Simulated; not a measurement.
## How much do the gradients of RbTi3AlO8 depend on the method?

Cell: a computed structure from the Materials Project (it need not be an observed phase), taken as it stands.

```xyz
13
Lattice="2.9842 0.0000 0.0000 1.4866 7.1649 0.0000 1.4780 -0.0041 7.1819" Properties=species:S:1:pos:R:3 pbc="T T T"
Rb    3.1409    7.1264    7.1513
Ti    4.4648    3.5097    5.9691
Ti    3.0033    1.3980    3.4359
Ti    2.9501    5.8342    3.6509
Al    1.5405    3.6838    1.3243
O     3.0294    4.5034    5.0963
O     3.0325    2.7081    2.1061
O     4.5278    5.0166    2.6510
O     1.5367    2.0780    4.5155
O     3.0266    2.5775    6.8656
O     3.0432    4.5492    0.3891
O     4.5318    6.7760    4.5543
O     1.5456    0.3649    2.5642
```

Atom numbers follow the list; atoms alike are taken as one site, whose name carries the number of the first.

First run. All values are calculated (DFT, PBE, plane waves and PAW, scalar-relativistic, 420 eV cutoff, Γ-centred 7×3×3 k-points, Fermi–Dirac smearing 0.02 eV), not measured.

```json
{"site": "Rb", "atom": "1", "V_zz (10²¹ V/m²)": "7.09", "η": "0.16"}
{"site": "Ti2", "atom": "2", "V_zz (10²¹ V/m²)": "2.27", "η": "0.23"}
{"site": "Ti3", "atom": "3", "V_zz (10²¹ V/m²)": "2.03", "η": "0.60"}
{"site": "Ti4", "atom": "4", "V_zz (10²¹ V/m²)": "-1.87", "η": "0.49"}
{"site": "Al", "atom": "5", "V_zz (10²¹ V/m²)": "0.90", "η": "0.23"}
{"site": "O6", "atom": "6", "V_zz (10²¹ V/m²)": "-1.78", "η": "0.93"}
{"site": "O7", "atom": "7", "V_zz (10²¹ V/m²)": "-3.39", "η": "0.40"}
{"site": "O8", "atom": "8", "V_zz (10²¹ V/m²)": "1.98", "η": "0.70"}
{"site": "O9", "atom": "9", "V_zz (10²¹ V/m²)": "-2.19", "η": "0.69"}
{"site": "O10", "atom": "10", "V_zz (10²¹ V/m²)": "-1.42", "η": "0.87"}
{"site": "O11", "atom": "11", "V_zz (10²¹ V/m²)": "1.41", "η": "0.59"}
{"site": "O12", "atom": "12", "V_zz (10²¹ V/m²)": "0.87", "η": "0.21"}
{"site": "O13", "atom": "13", "V_zz (10²¹ V/m²)": "-0.94", "η": "0.43"}
```

Second run. The same atoms and settings, except that the functional is r2SCAN and the cutoff is 500 eV.

(1) What does the second run give?

Answers

(1) 

```
site  atom   V_zz     η  change of V_zz
  Rb     1   6.35  0.18           -0.74
 Ti2     2   2.25  0.18           -0.02
 Ti3     3   2.01  0.54           -0.02
 Ti4     4  -1.93  0.47           -0.06
  Al     5   0.87  0.24           -0.03
  O6     6  -1.97  0.81           -0.19
  O7     7  -3.43  0.34           -0.04
  O8     8   1.90  0.90           -0.08
  O9     9  -2.37  0.58           -0.18
 O10    10  -1.62  0.67           -0.20
 O11    11   1.29  0.97           -0.12
 O12    12   0.84  0.58           -0.03
 O13    13  -1.05  0.31           -0.11
```

The largest change of V_zz is on Rb, from 7.09 to 6.35. In per cent, |V_zz| changes by -10 on Rb, -1 to +3 on Ti, -4 on Al, -8 to +14 on O (all sites that start above 0.5). Where |V_zz| stays above 0.1, η moves most on O11, from 0.59 to 0.97.

Without spin–orbit coupling (the program notes it for Rb) the gradients can shift by some per cent, and by up to a factor of two, as the program warns.
For the second run: At this cell the r2SCAN pressure is -5 GPa, so with r2SCAN the cell would shrink if it were relaxed. The entry's cell may itself be off. The largest force is 0.3 eV/Å, so the atoms aren't at the calculated equilibrium and relaxing them would move these values. With these PAW files V_zz is typically within 2 to 3 % of all-electron values, but misses above 10 % occur on Al.

Of two timed runs behind this (inputs of 13 atoms), the shorter needed 46 s of wall time and the longer 79 s, on one thread of Arm Neoverse V2. Launch command: `dft run input.yaml --threads 1 --pin off --max-ram 2560MiB --backend cpu --events-out ev --progress --plain --runs-dir out`. The hosts were shared, so the times are rough. The program was a development build.
